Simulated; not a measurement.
Here is a calculation.

input.yaml

```yaml
crystal:
  lattice:
    - [-1.6624996, 1.6624996, 5.70069652]
    - [1.6624996, -1.6624996, 5.70069652]
    - [1.6624996, 1.6624996, -5.70069652]
  atoms:
    - { symbol: Ta, position: [0.74958442, 0.74958442, 0.0] }
    - { symbol: Ta, position: [0.49958442, 0.99958442, 0.5] }
    - { symbol: P, position: [0.16641757, 0.16641757, 0.0] }
    - { symbol: P, position: [0.91641757, 0.41641757, 0.5] }
hamiltonian:
  xc: rpbe
  pseudopotentials: { kind: paw }
kpoints:
  mp_grid: { grid: [11, 11, 11] }
scf:
  occupations: { method: fermi_dirac, width: 0.05 }
output:
  forces: true
  stress: true
relax:
  f_tol: 0.01
  max_steps: 40
  cell: { stress_tol: 0.05 }
```

Potentials or basis: built-in PAW.

Launch:

```sh
$ dft run input.yaml --threads 2 --pin off --max-ram 5632MiB --backend cpu --events-out ev --progress --plain --runs-dir out
```

(1) Predict the space group after relaxing (to 0.05 Å).

(2) Estimate the relaxed cell.

Results:

(1) I4_1md (No. 109).

(2) a = 6.208 Å, b = 6.208 Å, c = 6.208 Å, α = 148.69°, β = 148.69°, γ = 44.87°.

Run time: the RPBE cell relaxation behind this (4 atoms in its input) took 32 s of wall time on 2 threads of Intel Xeon Platinum 8175M (Skylake/Cascade Lake), with a peak memory of 0.53 GiB. The host was shared, and the program was a development build.
